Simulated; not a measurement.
CdI2: the effect of functional

CdI2:

```
CELL_PARAMETERS angstrom
4.32724 0.00000 0.00000
-2.16362 3.74750 0.00000
0.00000 0.00000 6.99352
ATOMIC_POSITIONS crystal
I 0.66667 0.33333 0.75080
I 0.33333 0.66667 0.24920
Cd 0.00000 0.00000 0.00000
```

The cell isn't the ideal one: volume scaled by 1.06.

Alike in all runs:

```yaml
Program: an electronic-structure code
Task: single point
Potentials_or_basis: built-in PAW
k_mesh: 7 × 7 × 4
Occupations: fermi-dirac, width 0.05 eV
Spin: no spin polarisation
```

```csv
functional,cutoff,gap on the mesh (eV),pressure (GPa),largest force (eV/Å)
LDA,420 eV (not typed: the program's choice for these potentials),2.03,-3.4,0.50
PBEsol,420 eV (not typed: the program's choice for these potentials),?,?,?
r2SCAN,500 eV (not typed: the program's choice for these potentials),2.79,-0.9,0.26
```

What does the run with functional PBEsol give?

gap on the mesh 2.19 eV; pressure -2.1 GPa; largest force 0.38 eV/Å.

Caveats: odd divisions of the mesh miss points on the zone boundary, where band edges often lie, so the gap on the mesh can be too wide; spin-orbit coupling is left out, which moves the levels of the heavy elements; the PAW data sets come from PBE, with cores solved anew for the run's functional, which leaves a small shift of forces and pressure; this functional lacks dispersion, which binds the layers, so the pressure and a relaxed spacing across them are unreliable (some runs).

A k mesh can miss the band edges.

Runs at the PBE level aren't shown here.

Wall time of the runs with 3 atoms in the input: PBEsol single point, 4.3 s; LDA single point, 4.7 s; r2SCAN single point, 10 s. They ran on 2 threads of Intel Xeon at 2.7 GHz. Launch command: `dft run input.yaml --threads 2 --pin off --max-ram 5632MiB --backend cpu --events-out ev --progress --plain --runs-dir out`. Each time covers all that its run computed. The hosts were shared, and the program was a development build.
